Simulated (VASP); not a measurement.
CeB2Rh3:

```xyz
6
Lattice="5.4990 0.0000 0.0000 -2.7495 4.7623 0.0000 0.0000 0.0000 3.0850" Properties=species:S:1:pos:R:3 pbc="T T T"
Ce    0.0000    0.0000    0.0000
Rh   -1.3747    2.3811    1.5425
Rh    1.3747    2.3811    1.5425
Rh    2.7495    0.0000    1.5425
B     2.7495    1.5874    0.0000
B     0.0000    3.1748    0.0000
```

| Item | Value |
| --- | --- |
| Program | VASP 6.6.1 |
| Task | relaxation of cell and atoms |
| Functional | BLYP |
| Potentials or basis | VASP PAW PBE potentials, release 64 (Ce, Rh_pv, B) |
| Cutoff | 600 eV |
| k mesh | 5 × 5 × 7 |
| Occupations | fermi-dirac, width 0.05 eV |
| Spin | collinear spin, ferromagnetic start |
| Starting moments | [1.0, 0.6, 0.6, 0.6, 0.0, 0.0] μB |

At the start: pressure 9.9 GPa; volume 13.46 Å³/atom.

Where does the relaxation end?

Over 9 steps the energy falls by 21.2 meV/atom and the volume is 14.16 Å³/atom (+5.2 %); space group P6/mmm (No. 191, to 0.05 Å); moment 0.00 μB per cell.

The path:
| step | energy change (eV) | largest force (eV/Å) | pressure (GPa) | volume (Å³) |
| --- | --- | --- | --- | --- |
| 1 | 0.0000 | 0.0000 | 9.86 | 80.79 |
| 2 | 0.0936 | 0.0000 | -10.51 | 90.87 |
| 3 | -0.1192 | 0.0000 | -0.16 | 84.89 |
| 4 | -0.1192 | 0.0000 | 0.02 | 84.80 |
| 5 | -0.1221 | 0.0000 | 0.03 | 84.82 |
| 6 | -0.1267 | 0.0000 | 0.16 | 84.85 |
| 7 | -0.1270 | 0.0000 | 0.20 | 84.86 |
| 8 | -0.1267 | 0.0000 | -0.52 | 85.20 |
| 9 | -0.1270 | 0.0000 | 0.02 | 84.96 |

Final structure:
```
CELL_PARAMETERS angstrom
5.53408 0.00000 0.00000
-2.76704 4.79265 0.00000
0.00000 0.00000 3.20326
ATOMIC_POSITIONS crystal
Ce 0.00000 0.00000 0.00000
Rh 0.00000 0.50000 0.50000
Rh 0.50000 0.50000 0.50000
Rh 0.50000 0.00000 0.50000
B 0.66667 0.33333 0.00000
B 0.33333 0.66667 0.00000
```

Caveat: the magnetic or orbital state may not be the lowest; the PAW data sets were made with another functional, which shifts forces and pressure a little; without U or exact exchange the f levels are misplaced, which can close gaps and shift moments and volumes.

The BLYP cell relaxation behind this (6 atoms in its input) took 23 min of wall time on one MPI rank of Intel Xeon 6975P-C (Granite Rapids). Launch command: `mpirun -np 1 vasp_std > vasp.out`. The host was shared with other jobs, which can slow a run.
